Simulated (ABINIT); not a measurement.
Crystal: ScF3.

```
Sc F
1.0
     4.01245    0.00000    0.00000
     0.00000    4.01245    0.00000
     0.00000    0.00000    4.01245
Sc F
1 3
Direct
  0.00000 0.00000 0.00000
  0.00000 0.00000 0.50000
  0.00000 0.50000 0.00000
  0.50000 0.00000 0.00000
```

Base run:

| Quantity | Value |
| --- | --- |
| Program | ABINIT 10.8.3 (patched build) |
| Functional | OLYP |
| Potentials or basis | JTH PAW PBE v2.0 |
| Cutoff | 626 eV |
| k mesh | 7 × 7 × 7 |
| Occupations | fermi-dirac, width 0.05 eV |
| Spin | no spin polarisation |

Its results: band gap on the k mesh 6.46 eV, indirect (least direct gap 6.95 eV); pressure 6.2 GPa.

Q: After a change of settings the same cell gave: band gap on the k mesh 6.44 eV, indirect (least direct gap 6.93 eV); pressure 6.7 GPa. Which change was it?
A. functional from OLYP to BP86
B. functional from OLYP to LDA-Teter; potentials or basis from JTH PAW PBE v2.0 to JTH PAW LDA v2.0
C. functional from OLYP to RPBE
D. functional from OLYP to HCTH407

A: C.

Caveats: the PAW data sets were made with another functional, which shifts forces and pressure a little; the atomic spheres overlap.

Runs at the PBE level aren't shown here.

Run times: 9 timed runs behind this (inputs of 4 atoms) took 47 s to 1.8 min of wall time each (median 92 s), on one thread of AMD EPYC 9R45 (Zen 5) or Arm Neoverse V2. Of these: LDA-Teter band structure, 47 s; RPBE band structure, 90 s; OLYP band structure, 92 s; BP86 band structure, 1.8 min. This isn't a like-for-like benchmark. The hosts were shared with other jobs.
